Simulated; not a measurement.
# Ba₃TaN₃Cl₂ — coordination and ¹⁴N quadrupole coupling

Cell: a computed structure from the Materials Project (it need not be an observed phase), taken as it stands.

```cif
data_Ba3TaN3Cl2
_symmetry_space_group_name_H-M 'P6_3cm'
_symmetry_Int_Tables_number 185
_cell_length_a 15.2398
_cell_length_b 15.2398
_cell_length_c 6.4633
_cell_angle_alpha 90.000
_cell_angle_beta 90.000
_cell_angle_gamma 120.000
loop_
_atom_site_label
_atom_site_type_symbol
_atom_site_symmetry_multiplicity
_atom_site_Wyckoff_symbol
_atom_site_fract_x
_atom_site_fract_y
_atom_site_fract_z
Ba1 Ba 6 c 0.7999 0.0000 0.0018
Ba7 Ba 12 d 0.6900 0.5309 0.9368
Ta Ta 6 c 0.5766 0.0000 0.9712
N25 N 6 c 0.5122 0.0000 0.6973
N31 N 12 d 0.7103 0.5959 0.5111
Cl43 Cl 2 a 0.0000 0.0000 0.7499
Cl45 Cl 4 b 0.6667 0.3333 0.7005
Cl49 Cl 6 c 0.7711 0.0000 0.4975
```

One atom of each set is listed.

Computed with an electronic-structure code: DFT, PBE, plane waves and PAW, scalar-relativistic, 420 eV cutoff, Γ-centred 2×2×5 k-points, Fermi–Dirac smearing 0.02 eV.

Q(¹⁴N) = 20.44 mb.

Question: Order the N environments from the weakest to the strongest quadrupole coupling.
A. N31: 1 Ta at 1.92 Å; also 3 Ba at 2.67–2.89 Å
B. N25: 2 Ta at 1.99–2.02 Å, angle 166°; also 4 Ba at 3.08–3.21 Å

Answer: B (1.03 MHz, η = 0.67), A (1.39 MHz, η = 0.65).

At N25 V_zz points along the line of its two bonds (within 7°). At N31 V_zz points along its bond to Ta (within 5°). Like point charges on the first shell alone (each adding as 1/d³) would put N25 above N31: the covalent part of each bond and the atoms beyond the first shell count as well.

Without spin–orbit coupling the gradients at and beside Ta can be off by some per cent, at some sites by more.

The run behind this (54 atoms in its input) took 8.1 min of wall time on one thread of Arm Neoverse V2. Command: `dft run input.yaml --threads 1 --pin off --max-ram 3072MiB --backend cpu --events-out ev --progress --plain --runs-dir out`. The host was shared with other jobs. The program was a development build.
